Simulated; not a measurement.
The system is EuNiGe3.

```
Eu Ge Ni
1.0
    -2.16576    2.16576    4.90648
     2.16576   -2.16576    4.90648
     2.16576    2.16576   -4.90648
Eu Ge Ni
1 3 1
Direct
  0.00163 0.00163 0.00000
  0.58318 0.58318 0.00000
  0.74737 0.24737 0.50000
  0.24737 0.74737 0.50000
  0.34594 0.34594 0.00000
```

The cell is a database's computed one.

* Program: an electronic-structure code
* Task: relaxation of cell and atoms
* Functional: revPBE
* Dispersion: D3(BJ)
* Potentials or basis: built-in PAW
* Cutoff: 420 eV (not typed: the program's choice for these potentials)
* k mesh: 9 × 9 × 9
* Occupations: fermi-dirac, width 0.05 eV
* Spin: collinear spin, ferromagnetic start
* Starting moments: [7.0, 0.0, 0.0, 0.0, 1.0] μB

At the start: volume 18.41 Å³/atom.

Task: Where does the relaxation end?

Result: It ends after 5 steps and the volume is 17.86 Å³/atom (-3.0 %); space group I4mm (No. 107, to 0.05 Å); moment 6.75 μB per cell.

The path:
| step | energy change (eV) | largest force (eV/Å) | volume (Å³) |
| --- | --- | --- | --- |
| 1 | 0.0000 | 0.0961 | 92.06 |
| 2 | -0.0226 | 0.1725 | 89.46 |
| 3 | -0.0242 | 0.0380 | 89.28 |
| 4 | -0.0243 | 0.0030 | 89.30 |
| 5 | -0.0233 | 0.0031 | 89.30 |

Final structure:
```cif
data_structure
_symmetry_space_group_name_H-M 'P 1'
_symmetry_Int_Tables_number 1
_cell_length_a 5.7377
_cell_length_b 5.7377
_cell_length_c 5.7377
_cell_angle_alpha 136.202
_cell_angle_beta 136.202
_cell_angle_gamma 63.668
_cell_volume 89.30
loop_
_atom_site_label
_atom_site_type_symbol
_atom_site_fract_x
_atom_site_fract_y
_atom_site_fract_z
_atom_site_occupancy
Eu1 Eu 0.00162 0.00162 0.00000 1
Ge1 Ge 0.58262 0.58262 0.00000 1
Ge2 Ge 0.74696 0.24696 0.50000 1
Ge3 Ge 0.24696 0.74696 0.50000 1
Ni1 Ni 0.34733 0.34733 0.00000 1
```

Caveat: the plane-wave basis is chosen anew once the cell has moved, so the energies of steps on either side of that aren't comparable; without U or exact exchange the f levels are misplaced, which can close gaps and shift moments and volumes; pairwise dispersion overbinds metals, which lowers pressure and volume; the PAW data sets come from PBE, with cores solved anew for the run's functional, which leaves a small shift of forces and pressure.

Time and hardware: the revPBE+D3(BJ) cell relaxation behind this (5 atoms in its input) took 3.5 min of wall time on 2 threads of AMD EPYC 7R13 (Zen 3), with a peak memory of 0.86 GiB. The command was `dft run input.yaml --threads 2 --pin off --max-ram 5632MiB --backend cpu --events-out ev --progress --plain --runs-dir out`. The host was shared, so the time is rough. The program was a development build.
